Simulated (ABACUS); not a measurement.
# SrFeO3 (Pm-3m) in ABACUS: reference runs

Aim: a first look at SrFeO3 with PBE, on the cell as given and on a disturbed one.

All numbers are computed with ABACUS 3.10.1; they aren't measurements. Logs are shortened: lines on timing, memory, paths and dates and some standing lists are left out, and cuts for length are marked.

### Step 1. The structure

It takes space group Pm-3m (No. 221, cubic). Conventional cell: a = 3.829 Å, b = 3.829 Å, c = 3.829 Å, α = 90.00°, β = 90.00°, γ = 90.00°. Sr (site symmetry m-3m) is surrounded by 12 O at 2.71 Å. Around Fe (site symmetry m-3m) lie 6 O at 1.91 Å. O (site symmetry 4/mmm) is surrounded by 2 Fe at 1.91 Å.

The cell is a database's computed one.

### Step 2. Single point, PBE, collinear spin, ferromagnetic start

INPUT

```
INPUT_PARAMETERS
suffix              SrFeO3
calculation         scf
basis_type          pw
pseudo_dir          ./
symmetry            1
dft_functional      pbe
ecutwfc             90
pseudo_rcut         10
nspin               2
nbands              29
ks_solver           dav
smearing_method     fd
smearing_sigma      0.00367493
scf_thr             1e-08
scf_nmax            100
mixing_type         broyden
mixing_beta         0.4
cal_force           1
cal_stress          1
out_chg             1
out_pot             2
out_elf             1
```

STRU

```
ATOMIC_SPECIES
Sr 87.6200 Sr.upf
Fe 55.8450 Fe.upf
O 15.9990 O.upf

LATTICE_CONSTANT
1.8897261246

LATTICE_VECTORS
3.8288137933 0.0000000000 0.0000000000
0.0000000000 3.8288137933 0.0000000000
0.0000000000 0.0000000000 3.8288137933

ATOMIC_POSITIONS
Direct

Sr
0.0
1
0.0000000000 0.0000000000 0.0000000000 1 1 1 mag 0

Fe
0.0
1
0.5000000000 0.5000000000 0.5000000000 1 1 1 mag 3

O
0.0
3
0.5000000000 0.5000000000 0.0000000000 1 1 1 mag 0
0.5000000000 0.0000000000 0.5000000000 1 1 1 mag 0
0.0000000000 0.5000000000 0.5000000000 1 1 1 mag 0
```

KPT

```
K_POINTS
0
Gamma
7 7 7 0 0 0
```

Potentials or basis: PseudoDojo NC SR 0.4.1 PBE standard, plane waves.

On the command line:

```
$ OMP_NUM_THREADS=1 mpirun -np 4 abacus > log
```

running log:

```text
ABACUS v3.10.1

               Atomic-orbital Based Ab-initio Computation at UStc

 ------------------------------------------------------------------------------------

 READING GENERAL INFORMATION
                           global_out_dir = OUT.SrFeO3/
                           global_in_card = INPUT
                               pseudo_dir = ./
                              orbital_dir =
                                    DSIZE = 4
                                    GSIZE = 1

 READING UNITCELL INFORMATION
                                    ntype = 3
                  lattice constant (Bohr) = 1.88973
              lattice constant (Angstrom) = 1

 READING ATOM TYPE 1
                               atom label = Sr
                      L=0, number of zeta = 1
                      L=1, number of zeta = 1
                      L=2, number of zeta = 1
             number of atom for this type = 1
               magnetization of element 1 = 0

 READING ATOM TYPE 2
                               atom label = Fe
                      L=0, number of zeta = 1
                      L=1, number of zeta = 1
                      L=2, number of zeta = 1
             number of atom for this type = 1
               magnetization of element 2 = 3

 READING ATOM TYPE 3
                               atom label = O
                      L=0, number of zeta = 1
                      L=1, number of zeta = 1
                      L=2, number of zeta = 1
             number of atom for this type = 3
               magnetization of element 3 = 0

                        TOTAL ATOM NUMBER = 5
DIRECT COORDINATES
    atom                   x                   y                   z     mag                  vx                  vy                  vz
taud_Sr1            0.0000000000        0.0000000000        0.0000000000  0.0000        0.0000000000        0.0000000000        0.0000000000
taud_Fe1            0.5000000000        0.5000000000        0.5000000000  3.0000        0.0000000000        0.0000000000        0.0000000000
taud_O1            0.5000000000        0.5000000000        0.0000000000  0.0000        0.0000000000        0.0000000000        0.0000000000
taud_O2            0.5000000000        0.0000000000        0.5000000000  0.0000        0.0000000000        0.0000000000        0.0000000000
taud_O3            0.0000000000        0.5000000000        0.5000000000  0.0000        0.0000000000        0.0000000000        0.0000000000

                          Volume (Bohr^3) = 378.782
                             Volume (A^3) = 56.1296

 Lattice vectors: (Cartesian coordinate: in unit of a_0)
             +3.82881                  +0                  +0
                   +0            +3.82881                  +0
                   +0                  +0            +3.82881
 Reciprocal vectors: (Cartesian coordinate: in unit of 2 pi/a_0)
            +0.261177                  -0                  +0
                   -0           +0.261177                  -0
                   +0                  -0           +0.261177
 The esolver type has been set to : ksdft_pw

                PAO radial cut off (Bohr) = 10

[... 205 lines left out ...]
 Fe non-local projectors:
 projector 1 L=0
 projector 2 L=0
 projector 3 L=1
 projector 4 L=1
 projector 5 L=2
 projector 6 L=2
 O non-local projectors:
 projector 1 L=0
 projector 2 L=0
 projector 3 L=1
 projector 4 L=1
 projector 5 L=2
      TOTAL NUMBER OF NONLOCAL PROJECTORS = 75

 Init Non-Local PseudoPotential table :
 Init Non-Local-Pseudopotential done.

                                     npwx = 1379

 Make real space PAO into reciprocal space.
       max mesh points in Pseudopotential = 1001
     dq(describe PAO in reciprocal space) = 0.01
                                    max q = 1143

 number of pseudo atomic orbitals for Sr is 3
WARNING: norm of atomic wavefunction # 3 of atomic type Sr is 0.997913, renormalized

 number of pseudo atomic orbitals for Fe is 4
WARNING: norm of atomic wavefunction # 4 of atomic type Fe is 0.999905, renormalized

 number of pseudo atomic orbitals for O is 2

 -------------------------------------------
 SELF-CONSISTENT
 -------------------------------------------
                                 init_chg = atomic

 PW ALGORITHM --------------- ION=   1  ELEC=   1--------------------------------
          total magnetism (Bohr mag/cell) = 3.76613
       absolute magnetism (Bohr mag/cell) = 3.79797
                        nelec for spin up = 23.8831
                      nelec for spin down = 20.1169
[... 177 lines left out ...]
 Density error is 8.34597492366e-09
                          Error Threshold = 1.01606364967e-10
----------------------------------------------------------
     Energy           Rydberg                 eV
----------------------------------------------------------
 E_KohnSham     -418.6308746332      -5695.7652537346
 E_KS(sigma->0) -418.6305781899      -5695.7612204178
 E_Harris       -418.6307356600      -5695.7633629079
 E_band         -25.7757662723       -350.6972916194
 E_one_elec     -189.8588809335      -2583.1625965994
 E_Hartree      120.1508133819       1634.7356813282
 E_xc           -77.4911412355       -1054.3210653258
 E_Ewald        -271.4310729596      -3693.0092065040
 E_entropy(-TS) -0.0005928864        -0.0080666336
 E_descf        0.0000000000         0.0000000000
 E_exx          0.0000000000         0.0000000000
 E_Fermi        0.8168204198         11.1134119520
----------------------------------------------------------

 charge density convergence is achieved
 final etot is -5695.7652537 eV
 EFERMI = 11.113411952 eV
The vacuum level is 11.069000548 eV

 STATE ENERGY(eV) AND OCCUPATIONS    NSPIN == 2
SPIN UP :
 1/20 kpoint (Cartesian) = 0.0000 0.0000 0.0000 (1365 pws)
       1       -79.3071     0.00291545
       2       -45.4068     0.00291545
       3       -45.4068     0.00291545
       4       -45.4068     0.00291545
       5       -21.8420     0.00291545
       6       -7.67670     0.00291545
[... 176 lines left out ...]
      28        19.0068    1.92230e-70
      29        19.2772    8.61595e-73

[... levels at 34 further k points ...]

------------------------------------------------------------------------------------------
 TOTAL-FORCE (eV/Angstrom)
------------------------------------------------------------------------------------------
                       Sr1         0.0000000000         0.0000000000         0.0000000000
                       Fe1         0.0000000000         0.0000000000         0.0000000000
                        O1         0.0000000000         0.0000000000         0.0000000000
                        O2         0.0000000000         0.0000000000         0.0000000000
                        O3         0.0000000000         0.0000000000         0.0000000000
------------------------------------------------------------------------------------------

----------------------------------------------------------------
 TOTAL-STRESS (KBAR)
----------------------------------------------------------------
        31.9682586474         0.0000000000         0.0000000000
        -0.0000000000        31.9682586474         0.0000000000
         0.0000000000         0.0000000000        31.9682586474
----------------------------------------------------------------
 TOTAL-PRESSURE: 31.968259 KBAR

 --------------------------------------------
 !FINAL_ETOT_IS -5695.7652537345575183 eV
 --------------------------------------------
```

Wall time 33 s (4 MPI ranks of Intel Xeon Platinum 8488C (Sapphire Rapids), shared host); peak memory 0.4 GiB.

Results:

```
Free energy            : -5695.7653 eV
Pressure               : 3.2 GPa
Band gap on the k mesh : none (metal or under the smearing width)
Net moment             : 3.80 μB per cell
Absolute moment        : 3.85 μB per cell
```

Caveat: a cell with one magnetic atom can't hold antiferromagnetic order, which such compounds often take; semilocal functionals often make such compounds metallic where correlation or magnetic order opens a gap, which also shifts bond lengths.

### Step 3. Single point, PBE, collinear spin, ferromagnetic start (atoms moved at random, drawn with an rms of 0.05 Å)

INPUT: that of step 2 with these lines changed.

```diff
@@ -20,4 +20,2 @@
 cal_stress          1
-out_chg             1
-out_pot             2
-out_elf             1
+kpar                4
```

STRU

```
ATOMIC_SPECIES
Sr 87.6200 Sr.upf
Fe 55.8450 Fe.upf
O 15.9990 O.upf

LATTICE_CONSTANT
1.8897261246

LATTICE_VECTORS
3.8288137933 0.0000000000 0.0000000000
0.0000000000 3.8288137933 0.0000000000
0.0000000000 0.0000000000 3.8288137933

ATOMIC_POSITIONS
Direct

Sr
0.0
1
0.0162240000 -0.0064260000 -0.0068800000 1 1 1 mag 0

Fe
0.0
1
0.5033720000 0.4948620000 0.5002650000 1 1 1 mag 3

O
0.0
3
0.5099460000 0.5052110000 -0.0151270000 1 1 1 mag 0
0.5166690000 0.0001680000 0.4908630000 1 1 1 mag 0
0.0206580000 0.5058890000 0.5052630000 1 1 1 mag 0
```

KPT is that of step 2.

Potentials or basis: PseudoDojo NC SR 0.4.1 PBE standard, plane waves.

On the command line:

```
$ OMP_NUM_THREADS=1 mpirun -np 4 abacus > log
```

running log:

```text
ABACUS v3.10.1

               Atomic-orbital Based Ab-initio Computation at UStc

 ------------------------------------------------------------------------------------

 READING GENERAL INFORMATION
                           global_out_dir = OUT.SrFeO3/
                           global_in_card = INPUT
                               pseudo_dir = ./
                              orbital_dir =
                                    DSIZE = 4
                                    GSIZE = 1

 READING UNITCELL INFORMATION
                                    ntype = 3
                  lattice constant (Bohr) = 1.88973
              lattice constant (Angstrom) = 1

 READING ATOM TYPE 1
                               atom label = Sr
                      L=0, number of zeta = 1
                      L=1, number of zeta = 1
                      L=2, number of zeta = 1
             number of atom for this type = 1
               magnetization of element 1 = 0

 READING ATOM TYPE 2
                               atom label = Fe
                      L=0, number of zeta = 1
                      L=1, number of zeta = 1
                      L=2, number of zeta = 1
             number of atom for this type = 1
[... 470 lines left out ...]
 E_KohnSham     -418.6275651039      -5695.7202252795
 E_KS(sigma->0) -418.6272492224      -5695.7159274901
 E_Harris       -418.6274539915      -5695.7187135171
 E_band         -25.7599247714       -350.4817569430
 E_one_elec     -190.3536391359      -2589.8941272837
 E_Hartree      120.4125656109       1638.2970031072
 E_xc           -77.5008681315       -1054.4534065354
 E_Ewald        -271.1849916843      -3689.6610989887
 E_entropy(-TS) -0.0006317632        -0.0085955789
 E_descf        0.0000000000         0.0000000000
 E_exx          0.0000000000         0.0000000000
 E_Fermi        0.8200576398         11.1574565893
----------------------------------------------------------

 charge density convergence is achieved
 final etot is -5695.7202253 eV
 EFERMI = 11.157456589 eV

 STATE ENERGY(eV) AND OCCUPATIONS    NSPIN == 2
SPIN UP :
 1/43 kpoint (Cartesian) = 0.0000 0.0000 0.0000 (5449 pws)
       1       -79.2686     0.00291545
       2       -45.3769     0.00291545
       3       -45.3698     0.00291545
       4       -45.3659     0.00291545
       5       -21.8436     0.00291545
       6       -7.68671     0.00291545
[... 176 lines left out ...]
      28        18.0735    4.94399e-63
      29        19.2095    6.70934e-73

[... levels at 80 further k points ...]

------------------------------------------------------------------------------------------
 TOTAL-FORCE (eV/Angstrom)
------------------------------------------------------------------------------------------
                       Sr1        -0.1164227745         0.0922412482         0.0624190842
                       Fe1         0.4602797173         0.1569813453        -0.3078877921
                        O1         0.1448861944        -0.1556640326         0.6768921318
                        O2         0.0214416466         0.0768805183        -0.0884895967
                        O3        -0.5101847839        -0.1704390793        -0.3429338271
------------------------------------------------------------------------------------------

----------------------------------------------------------------
 TOTAL-STRESS (KBAR)
----------------------------------------------------------------
        43.1491696996        -0.0998239486         1.3923101422
        -0.0998239486        35.4650209090         0.5357297688
         1.3923101422         0.5357297688        41.6067718374
----------------------------------------------------------------
 TOTAL-PRESSURE: 40.073654 KBAR

 --------------------------------------------
 !FINAL_ETOT_IS -5695.7202252795432287 eV
 --------------------------------------------
```

It took 4 min on 4 MPI ranks of Intel Xeon Platinum 8488C (Sapphire Rapids), shared host; peak memory 1.4 GiB.

Results:

| Property | Result |
| --- | --- |
| Free energy | -5695.7202 eV |
| Pressure | 4.0 GPa |
| Largest force | 0.710 eV/Å |
| Band gap on the k mesh | none (metal or under the smearing width) |
| Net moment | 3.79 μB per cell |
| Absolute moment | 3.85 μB per cell |

Forces on the atoms (eV/Å):
```
Sr  -0.116  0.092  0.062
Fe   0.460  0.157 -0.308
O    0.145 -0.156  0.677
O    0.021  0.077 -0.088
O   -0.510 -0.170 -0.343
```

Caveat: a cell with one magnetic atom can't hold antiferromagnetic order, which such compounds often take; semilocal functionals often make such compounds metallic where correlation or magnetic order opens a gap, which also shifts bond lengths.
